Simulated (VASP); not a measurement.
# HfO2 (Fm-3m) in VASP: notebook

Runs on HfO2. Level: PBE. Tasks: single point.

All numbers are computed with VASP 6.6.1; they aren't measurements. Logs are shortened: lines on timing, memory, paths and dates and some standing lists are left out, and cuts for length are marked.

### 1 The structure

Symmetry: Fm-3m, No. 225, cubic system. The conventional cell has a = 5.115 Å, b = 5.115 Å, c = 5.115 Å, α = 90.00°, β = 90.00°, γ = 90.00°. Hf (site symmetry m-3m) is surrounded by 8 O at 2.21 Å. O (site symmetry -43m) is surrounded by 4 Hf at 2.21 Å.

Measurements of this composition are mostly on another form, of space group No. 14.

### 2 Single point, PBE

Contents of INCAR:

```
ADDGRID  = False        
ALGO     = Normal         # electronic algorithm
EDIFF    = 1E-7           # SCF threshold, eV
ENCUT    = 500            # plane-wave cutoff, eV
GGA      = PE             # functional
ISIF     = 2              # what is computed and relaxed
ISMEAR   = 0              # smearing method
LASPH    = True           # aspherical terms in the spheres
LCHARG   = False          # write CHGCAR
LREAL    = False          # projectors in reciprocal space
LWAVE    = False          # write WAVECAR
NELM     = 100            # most SCF steps
PREC     = Accurate       # precision mode
SIGMA    = 0.05           # smearing width, eV
```

Contents of KPOINTS:

```
k-points
0
Gamma
  8 8 8
```

Contents of POSCAR:

```
HfO2
1.0
    0.0000000000      2.5575000000      2.5575000000
    2.5575000000      0.0000000000      2.5575000000
    2.5575000000      2.5575000000      0.0000000000
Hf O
1 2
Direct
    0.0000000000      0.0000000000      0.0000000000
    0.7500000000      0.7500000000      0.7500000000
    0.2500000000      0.2500000000      0.2500000000
```

Potentials or basis: VASP PAW PBE potentials, release 64 (Hf_pv, O).

Command:

```console
$ cat potpaw_PBE.64/Hf_pv/POTCAR potpaw_PBE.64/O/POTCAR > POTCAR
$ mpirun -np 1 vasp_std > vasp.out
```

OUTCAR:

```text
EDIFF = 1E-7
   ENCUT = 500
   GGA = PE
   ISIF = 2
   ISMEAR = 0
   LASPH = True
   LREAL = False
   NELM = 100
   PREC = Accurate

 Found     29 irreducible k-points:

 Following reciprocal coordinates:
            Coordinates               Weight
  0.000000  0.000000  0.000000      1.000000
  0.125000  0.000000  0.000000      8.000000
  0.250000  0.000000  0.000000      8.000000
  0.375000  0.000000  0.000000      8.000000
  0.500000  0.000000  0.000000      4.000000
  0.125000  0.125000  0.000000      6.000000
   k-points           NKPTS =     29   k-points in BZ     NKDIM =     29   number of bands    NBANDS=     15
   number of dos      NEDOS =    301   number of ions     NIONS =      3
   total plane-waves  NPLWV =  21952
   dimension x,y,z NGX =    28 NGY =   28 NGZ =   28
   dimension x,y,z NGXF=    56 NGYF=   56 NGZF=   56
   ions per type =               1   2
   NGX,Y,Z   is equivalent  to a cutoff of  12.87, 12.87, 12.87 a.u.
   NGXF,Y,Z  is equivalent  to a cutoff of  25.74, 25.74, 25.74 a.u.
 SYSTEM =  unknown system
   PREC   = accura    normal or accurate (medium, high low for compatibility)
   ISTART =      0    job   : 0-new  1-cont  2-samecut
   ICHARG =      2    charge: 1-file 2-atom 10-const
   ISPIN  =      1    spin polarized calculation?
   LNONCOLLINEAR =      F non collinear calculations
   LSORBIT =      F    spin-orbit coupling
   LASPH  =      T    aspherical Exc in radial PAW
   ENCUT  =  500.0 eV  36.75 Ry    6.06 a.u.   6.59  6.59  6.59*2*pi/ulx,y,z
   NELM   =    100;   NELMIN=  2; NELMDL= -5     # of ELM steps
   EDIFF  = 0.1E-06   stopping-criterion for ELM
   LREAL  =      F    real-space projection
   EDIFFG = 0.1E-05   stopping-criterion for IOM
   NSW    =      0    number of steps for IOM
   IBRION =     -1    ionic relax: 0-MD 1-quasi-New 2-CG
   NFREE  =      0    steps in history (QN), initial steepest desc. (CG)
   ISIF   =      2    stress and relaxation
   ISYM   =      2    0-nonsym 1-usesym 2-fastsym
   POTIM  = 0.5000    time-step for ionic-motion
   TEBEG  =    0.0;   TEEND  =   0.0 temperature during run
   PSTRESS=    0.0 pullay stress
   NELECT =      22.0000    total number of electrons
   NUPDOWN=      -1.0000    fix difference up-down
   EMIN   =  10.00;   EMAX   =-10.00  energy-range for DOS
   EFERMI =   0.00;   METHOD = LEGACY
   ISMEAR =     0;   SIGMA  =   0.05  broadening in eV -4-tet -1-fermi 0-gaus
   EFERMI_NEDOS =   21; number of points for ismear=-14 and -15
   IALGO  =     38    algorithm
   IMIX   =      4    mixing-type and parameters
     AMIX     =   0.40;   BMIX     =  1.00
     AMIX_MAG =   1.60;   BMIX_MAG =  1.00
  volume/ion in A,a.u.               =      11.15        75.26
  Fermi-wavevector in a.u.,A,eV,Ry     =   1.423607  2.690227 27.574337  2.026657
  Thomas-Fermi vector in A             =   2.544186
   LORBIT       =      0    0 simple, 1 ext, 2 COOP (PROOUT), +10 PAW based schemes
   GGA     = PE    functional components
   LHFCALC =     F    Hartree Fock is set to
   AEXX    =    0.0000 exact exchange contribution
   IVDW    =     0    specifies the selected vdW correction
   LEPSILON=     F    determine dielectric tensor
   LRPA    =     F    only Hartree local field effects (RPA)
 non-spin polarized calculation
 Gauss-broadening in eV      SIGMA  =   0.05
  energy-cutoff  :      500.00
  volume of cell :       33.46
 maximum number of plane-waves:       877
 NGX is ok and might be reduce to    28
   NGX = 13   NGY = 13   NGZ = 13

 number of electron      21.9999993 magnetization

 Free energy of the ion-electron system (eV)
  ---------------------------------------------------
  ext. energy  EPLUGINS =         0.00000000
  ---------------------------------------------------
  free energy    TOTEN  =       -30.23366129 eV

  energy without entropy =      -30.23366129  energy(sigma->0) =      -30.23366129

 E-fermi :   4.3475     XC(G=0): -11.6972

 val. band max:        4.0546713921   @ k =   0.5000   0.5000   0.0000
 cond. band min:       7.7842070758   @ k =   0.5000   0.5000   0.0000
 fundamental gap:      3.7295356837
 Fermi energy:         4.3475136175

 k-point     1 :       0.0000    0.0000    0.0000
  band No.  band energies     occupation
      1     -25.7559      2.00000
      2     -25.7559      2.00000
      3     -25.7559      2.00000
      4     -14.5132      2.00000
      5     -11.6118      2.00000
      6      -1.1272      2.00000
      7      -1.1272      2.00000
      8      -1.1272      2.00000
      9       3.4605      2.00000
     10       3.4605      2.00000
     11       3.4605      2.00000
     12       7.8696      0.00000
     13       7.8696      0.00000
     14       9.6796      0.00000
     15      14.1456      0.00000

 k-point     2 :       0.1250    0.0000    0.0000
  band No.  band energies     occupation
      1     -25.8150      2.00000
      2     -25.7624      2.00000
      3     -25.7624      2.00000
      4     -14.3186      2.00000
      5     -11.7704      2.00000
      6      -0.9817      2.00000
      7      -0.9817      2.00000
      8      -0.7322      2.00000
      9       3.0039      2.00000
     10       3.1874      2.00000
     11       3.1874      2.00000
     12       8.1425      0.00000
     13       8.1425      0.00000
     14      10.2946      0.00000
     15      13.4881      0.00000

 k-point     3 :       0.2500    0.0000    0.0000
  band No.  band energies     occupation
      1     -25.9526      2.00000
      2     -25.7781      2.00000
      3     -25.7781      2.00000
      4     -13.8532      2.00000
      5     -12.0973      2.00000
      6      -0.6207      2.00000
      7      -0.6207      2.00000
      8       0.1925      2.00000
      9       2.1067      2.00000
     10       2.6819      2.00000
     11       2.6819      2.00000
     12       8.5526      0.00000
     13       8.5527      0.00000
     14      10.9445      0.00000
     15      13.0025      0.00000

 k-point     4 :       0.3750    0.0000    0.0000
  band No.  band energies     occupation
      1     -26.0840      2.00000
      2     -25.7937      2.00000
      3     -25.7937      2.00000
      4     -13.4390      2.00000
      5     -12.3053      2.00000
      6      -0.2582      2.00000
      7      -0.2582      2.00000
      8       1.0559      2.00000
      9       1.3493      2.00000
     10       2.3437      2.00000
     11       2.3437      2.00000
     12       8.6308      0.00000
     13       8.6308      0.00000
     14      10.6971      0.00000
     15      13.1939      0.00000

 k-point     5 :       0.5000    0.0000    0.0000
  band No.  band energies     occupation
      1     -26.1367      2.00000
      2     -25.8001      2.00000
      3     -25.8001      2.00000
      4     -13.3190      2.00000
      5     -12.3202      2.00000
      6      -0.1157      2.00000
      7      -0.1157      2.00000
      8       1.0499      2.00000
      9       1.3857      2.00000
     10       2.2550      2.00000
     11       2.2550      2.00000
     12       8.5634      0.00000
     13       8.5634      0.00000
     14      10.7908      0.00000
     15      13.0335      0.00000

 k-point     6 :       0.1250    0.1250    0.0000
  band No.  band energies     occupation
      1     -25.8198      2.00000
      2     -25.7720      2.00000
      3     -25.7720      2.00000
      4     -14.2505      2.00000
      5     -11.8237      2.00000
      6      -0.9656      2.00000
      7      -0.9656      2.00000
      8      -0.5126      2.00000
      9       2.2030      2.00000
     10       3.4811      2.00000
     11       3.4811      2.00000
     12       8.0587      0.00000
     13       8.2661      0.00000
     14      10.5107      0.00000
     15      13.5455      0.00000

 [... further k-points ...]

------------------------ aborting loop because EDIFF is reached ----------------------------------------

  FORCE on cell =-STRESS in cart. coord.  units (eV):
  Direction    XX          YY          ZZ          XY          YZ          ZX
  --------------------------------------------------------------------------------------
  -------------------------------------------------------------------------------------
  Total       -1.2689981     -1.2689981     -1.2689981      0.0000000     -0.0000000      0.0000000
  in kB      -60.7707526    -60.7707526    -60.7707526      0.0000000     -0.0000000      0.0000000
  external PRESSURE =     -60.7707526 kB  Pullay stress =       0.0000000 kB

 VOLUME and BASIS-vectors are now :
 -----------------------------------------------------------------------------
  energy-cutoff  :      500.00
  volume of cell :       33.46
      direct lattice vectors                 reciprocal lattice vectors
     0.000000000  2.557500000  2.557500000    -0.195503421  0.195503421  0.195503421
     2.557500000  0.000000000  2.557500000     0.195503421 -0.195503421  0.195503421
     2.557500000  2.557500000  0.000000000     0.195503421  0.195503421 -0.195503421

 POSITION                                       TOTAL-FORCE (eV/Angst)
 -----------------------------------------------------------------------------------
      0.00000      0.00000      0.00000        -0.000000      0.000000      0.000000
      3.83625      3.83625      3.83625         0.000000      0.000000      0.000000
      1.27875      1.27875      1.27875        -0.000000     -0.000000     -0.000000
 -----------------------------------------------------------------------------------
    total drift:                                0.000000      0.000000      0.000000

  FREE ENERGIE OF THE ION-ELECTRON SYSTEM (eV)
  ---------------------------------------------------
  free  energy   TOTEN  =       -30.2336612855 eV

  energy  without entropy=      -30.2336612855  energy(sigma->0) =      -30.23366129
```

Wall time 29 s (1 thread of AMD EPYC 7R43 (Zen 3), shared host); peak memory 0.12 GiB.

These settings aren't checked as converged: the numbers below hold their error.

Results:

```yaml
Free_energy: -30.2337 eV
Pressure: -6.1 GPa
Band_gap_on_the_k_mesh: 3.73 eV, direct
```

Caveat: spin-orbit coupling is left out, which moves the levels of the heavy elements.

### 3 Single point, PBE

INCAR is that of step 2.

KPOINTS is that of step 2.

Contents of POSCAR:

```
HfO2
1.0
    0.0000000000      2.5575000000      2.5575000000
    2.5575000000      0.0000000000      2.5575000000
    2.5575000000      2.5575000000      0.0000000000
Hf O
1 2
Direct
    0.0043290000      0.0365390000     -0.0536760000
    0.7378460000      0.7681010000      0.7539370000
    0.2618940000      0.2143190000      0.2323620000
```

Potentials or basis: VASP PAW PBE potentials, release 64 (Hf_pv, O).

Command:

```console
$ cat potpaw_PBE.64/Hf_pv/POTCAR potpaw_PBE.64/O/POTCAR > POTCAR
$ mpirun -np 1 vasp_std > vasp.out
```

Wall time 4 min (1 thread of AMD EPYC 7R43 (Zen 3), shared host); peak memory 0.21 GiB.

These settings aren't checked as converged: the numbers below hold their error.

What came out:

```
Free energy            : -30.0241 eV
Pressure               : -2.1 GPa
Largest force          : 1.724 eV/Å
Band gap on the k mesh : 3.62 eV, indirect (least direct gap 3.64 eV)
```

Caveat: spin-orbit coupling is left out, which moves the levels of the heavy elements.

(Part 1 of 2 ends here.)
